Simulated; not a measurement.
This script for a phonon calculation by linear response of WC, space group Fm-3m with the program through its Python package holds a mistake.

`wc.py`
```python
# -*- coding: utf-8 -*-
"""Zone-centre and zone-boundary phonons of WC by linear response."""

from pathlib import Path

import dft as az
import numpy as np

SETTINGS = {
    "xc": "lda",
    "ecut": 450,
    "filling": "fermi_dirac",
    "width_ev": 0.05,
    "mesh": (12, 12, 12),
}


def main():
    vectors = np.array([
        [0.0, 2.192684, 2.192684],
        [2.192684, 0.0, 2.192684],
        [2.192684, 2.192684, 0.0],
    ])
    xtal = (
        az.Lattice.of(vectors)
        .atom("W", (0.0, 0.0, 0.0))
        .atom("C", (0.5, 0.5, 0.5))
    )

    model = xtal.calculation()
    model = model.functional(SETTINGS["xc"])
    model = model.basis(SETTINGS["ecut"])
    model = model.occupations(SETTINGS["filling"], width=SETTINGS["width_ev"])
    model = model.pseudopotentials("gth")
    model = model.kpoints(*SETTINGS["mesh"])
    model = model.phonons("dfpt", points=[(0, 0, 0), (0, 0, 0.5)])
    out = model.run(runs_dir="runs")
    ph = out.phonons

    for q in ph.qpoints:
        print("q =", np.round(q.q_frac, 3), "1/cm:", " ".join(f"{w:.1f}" for w in q.omega_inv_cm))


if __name__ == "__main__":
    main()
```

```console
$ python wc.py
Traceback (most recent call last):
  File "wc.py", line 45, in <module>
    main()
    ~~~~^^
  File "wc.py", line 34, in main
    model = model.pseudopotentials("gth")
  ...
dft.errors.InputError: .pseudopotentials('gth'): not one of nc, nc_fr, paw, paw_fr, all_electron  [hamiltonian.pseudopotentials.kind]
$ echo $?
1
```
(Library frames cut from the traceback.)

What is wrong, and how is it mended?

The fault: that kind of potential isn't served. The change:

```diff
--- before
+++ after
@@ -33,3 +33,2 @@
     model = model.occupations(SETTINGS["filling"], width=SETTINGS["width_ev"])
-    model = model.pseudopotentials("gth")
     model = model.kpoints(*SETTINGS["mesh"])
```

With that change:

```console
$ python wc.py
q = [0. 0. 0.] 1/cm: -0.0 -0.0 0.0 387.1 387.1 387.1
q = [0.  0.  0.5] 1/cm: 30.4 30.4 132.4 593.2 593.2 675.6
```

Notes:
- No spin polarisation was allowed.
- The cell isn't relaxed first, so the values belong to this volume.
- For a metal this k-point mesh is coarse: on a finer one energies can move by several to tens of meV an atom and pressures by half a GPa or more, differences at one mesh by less.
- Spin-orbit coupling, which matters for elements this heavy, is left out.
- This cell is a computed structure, which may not be the phase found in nature.
- The structure is taken as given; imaginary modes can come from an unrelaxed or unstable start. Phonons of metals also depend on mesh and smearing.
- Timing: 49 s on 1 thread of Arm Neoverse V1 (shared host), peak memory 0.78 GiB.

(A comment or docstring line of the script was reworded after the run, the code is as it ran; lines on the test bed's own set-up are left out of the output.)
